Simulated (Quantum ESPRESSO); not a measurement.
GaP:

```xyz
4
Lattice="3.8417 0.0000 0.0000 -1.9209 3.3270 0.0000 0.0000 0.0000 6.3329" Properties=species:S:1:pos:R:3 pbc="T T T"
Ga    0.0000    2.2180    0.0003
Ga    1.9209    1.1090    3.1668
P     0.0000    2.2180    2.3682
P     1.9209    1.1090    5.5346
```

Measurements of this composition are mostly on another form, of space group No. 216.

Base run:

* Program: Quantum ESPRESSO 7.5
* Functional: PBE
* Potentials or basis: PseudoDojo 0.4.1 SR PBE standard
* Cutoff: 1088 eV
* Density cutoff: 4354 eV
* k mesh: 8 × 8 × 4
* Occupations: fermi-dirac, width 0.05 eV
* Spin: no spin polarisation

Its results: band gap on the k mesh 1.37 eV, direct; pressure 2.6 GPa; largest force 0.004 eV/Å.

Question: The run is repeated on the same cell with these changes: functional from PBE to LDA; potentials or basis from PseudoDojo 0.4.1 SR PBE standard to PseudoDojo 0.4.1 SR LDA standard. What comes out?

Answer: Band gap on the k mesh 1.20 eV, direct; pressure -3.0 GPa; largest force 0.009 eV/Å.

Wall time of the runs with 4 atoms in the input: PBE band structure, 4.1 min; LDA band structure, 4.3 min. They ran on one thread of Arm Neoverse V1. The times give a sense of scale, and aren't a controlled comparison. The hosts were shared, so the times are rough.
